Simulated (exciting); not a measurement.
# SnSb (Stistaite) (R-3m) in exciting: band structure with LDA

Aim: the band structure of SnSb (Stistaite) with LDA.

Everything below comes from runs of exciting sodium. Logs are shortened: lines on timing, memory, paths and dates and some standing lists are left out, and cuts for length are marked.

## 1. Starting point

Symmetry: R-3m, No. 166, trigonal system. The conventional cell has a = 4.189 Å, b = 4.189 Å, c = 10.427 Å, α = 90.00°, β = 90.00°, γ = 120.00°. Sb (site symmetry -3m) is surrounded by 6 Sn at 2.98 Å. Sn (site symmetry -3m) is surrounded by 6 Sb at 2.98 Å.

## 2. Band structure, LDA

Input file input.xml:

```xml
<input>
  <title>SnSb</title>
  <structure speciespath="./" tshift="false">
    <crystal scale="1">
      <basevect>3.957817942360 2.285047254466 6.568285088031</basevect>
      <basevect>-3.957817942360 2.285047254466 6.568285088031</basevect>
      <basevect>0.000000000000 -4.570094508932 6.568285088031</basevect>
    </crystal>
    <species speciesfile="Sb.xml" rmt="2.3">
      <atom coord="0.500000000000 0.500000000100 0.500000000000"/>
    </species>
    <species speciesfile="Sn.xml" rmt="2.3">
      <atom coord="0.000000000000 0.000000000000 0.000000000000"/>
    </species>
  </structure>
  <groundstate do="fromscratch" ngridk="8 8 8" rgkmax="9" gmaxvr="14" lmaxapw="10" lmaxmat="10" lmaxvr="8" xctype="LDA_PW" stype="Fermi Dirac" swidth="0.00367493" nempty="10" ValenceRelativity="iora*" epsengy="1e-05" epspot="1e-05" maxscl="60" outputlevel="high"/>
  <properties>
    <bandstructure>
      <plot1d>
        <path steps="80">
          <point coord="0 0 0" label="G"/>
          <point coord="0.5 0 0" label="L"/>
          <point coord="0.5 0.2473520977 -0.2473520977" label="B1" breakafter="true"/>
          <point coord="0.7526479023 0.5 0.2473520977" label="B"/>
          <point coord="0.5 0.5 0.5" label="Z"/>
          <point coord="0 0 0" label="G"/>
          <point coord="0.3736760488 0 -0.3736760488" label="X" breakafter="true"/>
          <point coord="0.6263239512 0.3736760488 0" label="Q"/>
          <point coord="0.5 0.5 0" label="F"/>
          <point coord="0.6263239512 0.6263239512 0.2473520977" label="P1"/>
          <point coord="0.5 0.5 0.5" label="Z" breakafter="true"/>
          <point coord="0.5 0 0" label="L"/>
          <point coord="0.7526479023 0.3736760488 0.3736760488" label="P"/>
        </path>
      </plot1d>
    </bandstructure>
  </properties>
</input>
```

Potentials or basis: all-electron LAPW+lo, shipped species files, valence relativity iora*.

Run with:

```console
$ OMP_NUM_THREADS=1 exciting_smp
```

INFO.OUT:

```text
================================================================================
EXCITING SODIUM started
[... 10 lines left out ...]

 Lattice vectors (cartesian) :
      3.9578179424      2.2850472545      6.5682850880
     -3.9578179424      2.2850472545      6.5682850880
      0.0000000000     -4.5700945089      6.5682850880

 Reciprocal lattice vectors (cartesian) :
      0.7937688644      0.4582826675      0.3188648291
     -0.7937688644      0.4582826675      0.3188648291
      0.0000000000     -0.9165653350      0.3188648291

 Unit cell volume                           :     356.4135803857
 Brillouin zone volume                      :       0.6959617340

 Species :    1 (Sb)
     parameters loaded from                 :    Sb.xml
     name                                   :    antimony
     nuclear charge                         :     -51.00000000
     electronic charge                      :      51.00000000
     atomic mass                            :  221954.90190000
     muffin-tin radius                      :       2.30000000
     # of radial points in muffin-tin       :     400

     atomic positions (lattice) :
       1 :   0.50000000  0.50000000  0.50000000

 Species :    2 (Sn)
     parameters loaded from                 :    Sn.xml
     name                                   :    tin
     nuclear charge                         :     -50.00000000
     electronic charge                      :      50.00000000
     atomic mass                            :  216395.09200000
     muffin-tin radius                      :       2.30000000
     # of radial points in muffin-tin       :     400

     atomic positions (lattice) :
       1 :   0.00000000  0.00000000  0.00000000

 Total number of atoms per unit cell        :       2

 Spin treatment                             :    spin-unpolarised

 Number of Bravais lattice symmetries       :      12
 Number of crystal symmetries               :      12

 k-point grid                               :       8    8    8
 Total number of k-points                   :      65
 k-point set is reduced with crystal symmetries

 R^MT_min * |G+k|_max (rgkmax)              :       9.00000000
 Species with R^MT_min                      :       1 (Sb)
 Maximum |G+k| for APW functions            :       3.91304348
 Maximum |G| for potential and density      :      14.00000000
 Polynomial order for pseudochg. density    :       9

 G-vector grid sizes                        :      36    36    36
 Total number of G-vectors                  :   16541

 Maximum angular momentum used for
     APW functions                          :      10
     computing H and O matrix elements      :      10
     potential and density                  :       8
     inner part of muffin-tin               :       2

 Total nuclear charge                       :    -101.00000000
 Total electronic charge                    :     101.00000000
 Total core charge                          :      66.00000000
 Total valence charge                       :      35.00000000

 Effective Wigner radius, r_s               :       0.94445533

 Number of empty states                     :      10
 Total number of valence states             :      28

 Maximum Hamiltonian size                   :     399
 Maximum number of plane-waves              :     368
 Total number of local-orbitals             :      31

 Exchange-correlation type                  :       3
     Perdew-Wang, Phys. Rev. B 45, 13244 (1992)

 Smearing scheme                            :    Fermi-Dirac
 Smearing width                             :       0.00367493

 Using multisecant Broyden potential mixing
[... 6 lines left out ...]
* Groundstate module started                                                   *
********************************************************************************
 Output level for this task is set to high

++++++++++++++++++++++++++++++++++++++++++++++++++++++++++++++++++++++++++++++++
[... 5 lines left out ...]
+ SCF iteration number :    1                                                  +
++++++++++++++++++++++++++++++++++++++++++++++++++++++++++++++++++++++++++++++++
 Total energy                               :    -12647.63158663
 _______________________________________________________________
 Fermi energy                               :         0.27103809
 Kinetic energy                             :     13334.27768095
 Coulomb energy                             :    -25656.74978414
 Exchange energy                            :      -315.47492470
 Correlation energy                         :        -9.68455874
 Sum of eigenvalues                         :     -7644.35847607
 Effective potential energy                 :    -20978.63615702
 Coulomb potential energy                   :    -20547.41896206
 xc potential energy                        :      -431.21719496
 Hartree energy                             :      4002.64224786
 Electron-nuclear energy                    :    -28552.70345778
 Nuclear-nuclear energy                     :     -1106.68857422
 Madelung energy                            :    -15383.04030311
 Core-electron kinetic energy               :         0.00000000

 DOS at Fermi energy (states/Ha/cell)       :        23.59143107

 Electron charges :
     core                                   :        66.00000000
     core leakage                           :         0.00431203
     valence                                :        35.00000000
     interstitial                           :         5.38755164
     charge in muffin-tin spheres :
                  atom     1    Sb          :        48.24048577
                  atom     2    Sn          :        47.37196259
     total charge in muffin-tins            :        95.61244836
     total charge                           :       101.00000000

++++++++++++++++++++++++++++++++++++++++++++++++++++++++++++++++++++++++++++++++
+ SCF iteration number :    2                                                  +
++++++++++++++++++++++++++++++++++++++++++++++++++++++++++++++++++++++++++++++++
 Total energy                               :    -12649.72347143
 _______________________________________________________________
 Fermi energy                               :         0.26974573
 Kinetic energy                             :     13333.13322264
 Coulomb energy                             :    -25657.65577385
 Exchange energy                            :      -315.51549977
 Correlation energy                         :        -9.68542045
 Sum of eigenvalues                         :     -7645.39507558
 Effective potential energy                 :    -20978.52829822
 Coulomb potential energy                   :    -20547.25610720
 xc potential energy                        :      -431.27219102
 Hartree energy                             :      4003.71109243
 Electron-nuclear energy                    :    -28554.67829206
 Nuclear-nuclear energy                     :     -1106.68857422
 Madelung energy                            :    -15384.02772025
 Core-electron kinetic energy               :         0.00000000
[... 425 lines left out ...]
++++++++++++++++++++++++++++++++++++++++++++++++++++++++++++++++++++++++++++++++
+ SCF iteration number :   14                                                  +
++++++++++++++++++++++++++++++++++++++++++++++++++++++++++++++++++++++++++++++++
 Total energy                               :    -12651.95113037
 _______________________________________________________________
 Fermi energy                               :         0.26575217
 Kinetic energy                             :     13331.70822066
 Coulomb energy                             :    -25658.42129380
 Exchange energy                            :      -315.55180649
 Correlation energy                         :        -9.68625072
 Sum of eigenvalues                         :     -7646.66620619
 Effective potential energy                 :    -20978.37442685
 Coulomb potential energy                   :    -20547.05296239
 xc potential energy                        :      -431.32146446
 Hartree energy                             :      4004.67975719
 Electron-nuclear energy                    :    -28556.41247677
 Nuclear-nuclear energy                     :     -1106.68857422
 Madelung energy                            :    -15384.89481261
 Core-electron kinetic energy               :         0.00000000

 DOS at Fermi energy (states/Ha/cell)       :        22.38735164

 Electron charges :
     core                                   :        66.00000000
     core leakage                           :         0.00425844
     valence                                :        35.00000000
     interstitial                           :         5.36978470
     charge in muffin-tin spheres :
                  atom     1    Sb          :        48.21384124
                  atom     2    Sn          :        47.41637405
     total charge in muffin-tins            :        95.63021530
     total charge                           :       101.00000000

 RMS change in effective potential (target) :  0.142979E-08  ( 0.100000E-04)
 Absolute change in total energy   (target) :  0.282907E-07  ( 0.100000E-04)
 Charge distance                   (target) :  0.311158E-09  ( 0.100000E-04)

++++++++++++++++++++++++++++++++++++++++++++++++++++++++++++++++++++++++++++++++
| Convergency criteria checked for the last 2 iterations                       +
| Convergence targets achieved. Performing final SCF iteration                 +
++++++++++++++++++++++++++++++++++++++++++++++++++++++++++++++++++++++++++++++++
 Total energy                               :    -12651.95113072
 _______________________________________________________________
 Fermi energy                               :         0.26575216
 Kinetic energy                             :     13331.70822051
 Coulomb energy                             :    -25658.42129400
 Exchange energy                            :      -315.55180650
 Correlation energy                         :        -9.68625072
 Sum of eigenvalues                         :     -7646.66620626
 Effective potential energy                 :    -20978.37442677
 Coulomb potential energy                   :    -20547.05296230
 xc potential energy                        :      -431.32146447
 Hartree energy                             :      4004.67975748
 Electron-nuclear energy                    :    -28556.41247726
 Nuclear-nuclear energy                     :     -1106.68857422
 Madelung energy                            :    -15384.89481285
 Core-electron kinetic energy               :         0.00000000

 DOS at Fermi energy (states/Ha/cell)       :        22.38735190

 Electron charges :
     core                                   :        66.00000000
     core leakage                           :         0.00425844
     valence                                :        35.00000000
     interstitial                           :         5.36978471
     charge in muffin-tin spheres :
                  atom     1    Sb          :        48.21384124
                  atom     2    Sn          :        47.41637405
     total charge in muffin-tins            :        95.63021529
     total charge                           :       101.00000000

++++++++++++++++++++++++++++++++++++++++++++++++++++++++++++++++++++++++++++++++
[... 9 lines left out ...]
| EXCITING SODIUM stopped                                                      =
================================================================================
```

Wall time 3.4 min (1 thread of Arm Neoverse V1, shared host); peak memory 0.15 GiB.

Results:

```
Free energy                                       : -344277.1582 eV
Band gap on the k mesh                            : none (metal or under the smearing width)
All electrons inside the program's atomic spheres : Sb 48.21; Sn 47.42 (radii Sb 2.3, Sn 2.3 bohr)
Density of states at the Fermi level              : 0.82 states/eV per cell
```

Levels at the corners of the path, in eV from the Fermi level:
```tsv
point	band 13	band 14	band 15	band 16	band 17	band 18	band 19	band 20	band 21	band 22
Γ	-21.31	-12.38	-1.93	-0.98	-0.77	-0.77	4.82	4.82	4.88	5.42
L	-21.29	-9.91	-8.48	-0.23	-0.15	0.83	0.93	1.36	1.82	9.85
B1	-21.29	-9.05	-7.25	-4.66	-4.66	1.17	1.91	5.79	5.80	8.49
B	-21.29	-9.05	-7.25	-4.66	-4.66	1.17	1.91	5.79	5.80	8.49
Z	-21.30	-9.98	-8.56	-0.08	-0.08	1.01	1.01	1.51	2.00	9.79
Γ	-21.31	-12.38	-1.93	-0.98	-0.77	-0.77	4.82	4.82	4.88	5.42
X	-21.29	-9.20	-7.29	-5.10	-2.56	-1.74	4.59	4.85	5.69	8.31
Q	-21.29	-9.20	-7.29	-5.10	-2.56	-1.74	4.59	4.85	5.69	8.31
F	-21.29	-9.45	-5.62	-5.53	-3.23	-3.09	2.44	7.35	7.39	9.94
P1	-21.29	-9.22	-7.31	-5.13	-2.46	-1.72	4.37	4.95	5.82	8.38
Z	-21.30	-9.98	-8.56	-0.08	-0.08	1.01	1.01	1.51	2.00	9.79
L	-21.29	-9.91	-8.48	-0.23	-0.15	0.83	0.93	1.36	1.82	9.85
P	-21.29	-9.22	-7.31	-5.13	-2.46	-1.72	4.37	4.95	5.82	8.38
```

Caveat: the log's total energy holds no entropy term; the free energy is that total less TS from the occupations; spin-orbit coupling is left out, which moves the levels of the heavy elements.
